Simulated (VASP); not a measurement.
**HfS3: single point with LDA**

Crystal: HfS3.

```xyz
8
Lattice="4.9749 0.0000 0.0177 0.0000 3.5382 0.0000 -1.1372 0.0000 8.7246" Properties=species:S:1:pos:R:3 pbc="T T T"
Hf    0.6699    2.6537    5.7373
Hf    3.1678    0.8846    3.0049
S     4.2067    2.6537    1.4706
S    -0.3690    0.8846    7.2716
S     0.6760    0.8846    3.8890
S     3.1617    2.6537    4.8532
S     1.7177    0.8846    7.2585
S     2.1200    2.6537    1.4838
```

The cell is a database's computed one.

- Program: VASP 6.6.1
- Task: single point
- Functional: LDA
- Potentials or basis: VASP PAW LDA potentials, release 64 (Hf_pv, S)
- Cutoff: 520 eV
- k mesh: 6 × 8 × 4
- Occupations: gaussian, width 0.01 eV
- Spin: no spin polarisation

- Pressure: -0.5 GPa
- Largest force: 0.142 eV/Å
- Band gap on the k mesh: 0.78 eV, indirect (least direct gap 0.92 eV)

Forces on the atoms (eV/Å):
```
Hf   0.000  0.000  0.007
Hf   0.000  0.000 -0.007
S   -0.140  0.000  0.028
S    0.140  0.000 -0.028
S    0.001  0.000  0.012
S   -0.001  0.000 -0.012
S   -0.139  0.000 -0.028
S    0.139  0.000  0.028
```

Stress tensor (GPa, compression positive):
```
-0.72  0.00  0.00
 0.00 -0.37  0.00
 0.00  0.00 -0.38
```

Levels at points of the mesh, in eV from the valence-band top:
| k point | band 26 | band 27 | band 28 | band 29 | band 30 | band 31 |
| --- | --- | --- | --- | --- | --- | --- |
| (0.00, 0.00, 0.00) | -0.42 | -0.16 | -0.08 | 0.85 | 1.58 | 3.73 |
| (0.50, 0.00, 0.00) | -0.34 | -0.32 | -0.25 | 0.93 | 1.31 | 1.59 |
| (0.00, 0.50, 0.00) | -1.84 | -1.03 | -1.03 | 3.42 | 3.42 | 4.05 |
| (0.50, 0.50, 0.00) | -1.86 | -1.17 | -1.17 | 1.28 | 1.28 | 3.42 |
| (0.00, 0.00, 0.50) | -0.44 | -0.22 | -0.17 | 0.78 | 1.64 | 3.76 |
| (0.50, 0.00, 0.50) | -0.75 | -0.43 | -0.38 | 0.92 | 1.24 | 1.63 |
| (0.00, 0.50, 0.50) | -2.04 | -1.01 | -1.01 | 3.49 | 3.49 | 4.09 |
| (0.50, 0.50, 0.50) | -1.75 | -1.31 | -1.31 | 1.29 | 1.29 | 3.54 |

Run time: 9.9 min on 1 thread of Intel(R) Xeon(R) Platinum 8259CL CPU @ 2.50GHz (Skylake/Cascade Lake) (shared host), peak memory 0.42 GiB.

Caveat: spin-orbit coupling is left out, which moves the levels of the heavy elements. As with any semilocal functional, this LDA gap is likely too small.
